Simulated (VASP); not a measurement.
Crystal: CoGe.

```
Co Ge
1.0
     4.57947    0.00000    0.00000
     0.00000    4.57947    0.00000
     0.00000    0.00000    4.57947
Co Ge
4 4
Direct
  0.13683 0.13683 0.13683
  0.36317 0.86317 0.63683
  0.63683 0.36317 0.86317
  0.86317 0.63683 0.36317
  0.83981 0.83981 0.83981
  0.66019 0.16019 0.33981
  0.33981 0.66019 0.16019
  0.16019 0.33981 0.66019
```

The cell is a database's computed one.

- Program: VASP 6.6.1
- Task: relaxation of cell and atoms
- Functional: LDA
- Potentials or basis: VASP PAW LDA potentials, release 64 (Co, Ge_d)
- Cutoff: 600 eV
- k mesh: 8 × 8 × 8
- Occupations: methfessel-paxton, width 0.1 eV
- Spin: no spin polarisation

At the start: pressure -6.4 GPa; volume 12.00 Å³/atom.

Task: Where does the relaxation end?

Result: Over 11 steps the energy falls by 8.0 meV/atom and the volume is 11.61 Å³/atom (-3.3 %); space group P2_13 (No. 198, to 0.05 Å).

Step by step:
```
step  energy change (eV)  largest force (eV/Å)  pressure (GPa)  volume (Å³)
   1              0.0000                0.0721           -6.38        96.04
   2              0.0373                0.2547            9.27        89.54
   3             -0.0612                0.0804           -0.06        93.09
   4             -0.0612                0.0830            0.10        93.03
   5             -0.0622                0.0648            0.06        92.98
   6             -0.0637                0.0205            0.04        92.84
   7             -0.0637                0.0218            0.11        92.82
   8             -0.0637                0.0060           -0.22        92.98
   9             -0.0638                0.0112           -0.09        92.90
  10             -0.0638                0.0088            0.19        92.85
  11             -0.0638                0.0010           -0.08        92.87
```

Final structure:
```yaml
crystal:
  lattice:
    - [4.52857, 0.00000, 0.00000]
    - [0.00000, 4.52857, 0.00000]
    - [0.00000, 0.00000, 4.52857]
  atoms:
    - { symbol: Co, position: [0.13874, 0.13874, 0.13874] }
    - { symbol: Co, position: [0.36126, 0.86126, 0.63874] }
    - { symbol: Co, position: [0.63874, 0.36126, 0.86126] }
    - { symbol: Co, position: [0.86126, 0.63874, 0.36126] }
    - { symbol: Ge, position: [0.83990, 0.83990, 0.83990] }
    - { symbol: Ge, position: [0.66010, 0.16010, 0.33990] }
    - { symbol: Ge, position: [0.33990, 0.66010, 0.16010] }
    - { symbol: Ge, position: [0.16010, 0.33990, 0.66010] }
```

Cost: the LDA cell relaxation behind this (8 atoms in its input) took 7.3 min on 4 MPI ranks of Intel Xeon Platinum 8259CL (Skylake/Cascade Lake). The command was `mpirun -np 4 vasp_std > vasp.out`. The host was shared, so the time is rough.
